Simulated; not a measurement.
**Response of LaI to small distortions**

```
La I
1.0
     3.92920    0.00000    0.00000
    -1.96460    3.40279    0.00000
     0.00000    0.00000    9.71200
La I
2 2
Direct
  0.00000 0.00000 0.00000
  0.00000 0.00000 0.50000
  0.33333 0.66667 0.25000
  0.66667 0.33333 0.75000
```

Atom numbers follow the list: La1, La2, I3, I4.

The cell is COD entry 4343902, as deposited and not checked against the literature; nothing was relaxed.

Spin–orbit coupling is left out, though it moves levels of the heavy atoms by tenths of an eV or more.

All numbers below come from DFT, PBEsol, all-electron PAW with datasets made for the crystal, scalar-relativistic.

Settings: a Γ-centred 8×8×3 k mesh, Fermi–Dirac smearing of 0.02 eV, cutoff 260 eV (chosen by the program for this cell), no spin polarisation.

The unchanged cell is at -1.77 GPa.

In a metal, stresses and small energies carry noise from the k mesh.

x, y and z are the Cartesian axes of the cell as listed; fractional coordinates follow a strain, and an engineering shear is twice the off-diagonal strain component.

With equal xy, yz and zx engineering shear strains of -2 %: energy change +5 meV/atom; stress change (xx, yy, zz, yz, xz, xy) 0.07, 0.06, 0.16, 0.95, 0.95, 0.62 GPa, compression positive; change of the force on I4 (0.058, 0.001, 0.011) eV/Å.

With equal xy, yz and zx engineering shear strains of -1 %: energy change +1 meV/atom; stress change (xx, yy, zz, yz, xz, xy) 0.02, 0.02, 0.04, 0.47, 0.47, 0.30 GPa, compression positive; change of the force on I4 (0.027, 0.000, 0.003) eV/Å.

With equal xy, yz and zx engineering shear strains of +1 %: energy change +1 meV/atom; stress change (xx, yy, zz, yz, xz, xy) 0.02, 0.02, 0.04, -0.45, -0.45, -0.28 GPa, compression positive; change of the force on I3 (0.022, 0.000, -0.003) eV/Å.

With equal xy, yz and zx engineering shear strains of +2 %: energy change +5 meV/atom; stress change (xx, yy, zz, yz, xz, xy) 0.06, 0.06, 0.15, -0.89, -0.89, -0.55 GPa, compression positive; change of the force on I3 (0.038, -0.001, -0.010) eV/Å.

Time and hardware: 5 timed runs behind this (inputs of 4 atoms) took 36 to 80 s of wall time each (median 77 s), on one thread of Arm Neoverse V2 or Intel Xeon 6975P-C (Granite Rapids). Launch command: `dft run input.yaml --threads 1 --pin off --max-ram 4096MiB --backend cpu --events-out ev --progress --plain --runs-dir out`. The hosts were shared with other jobs. The program was a development build.
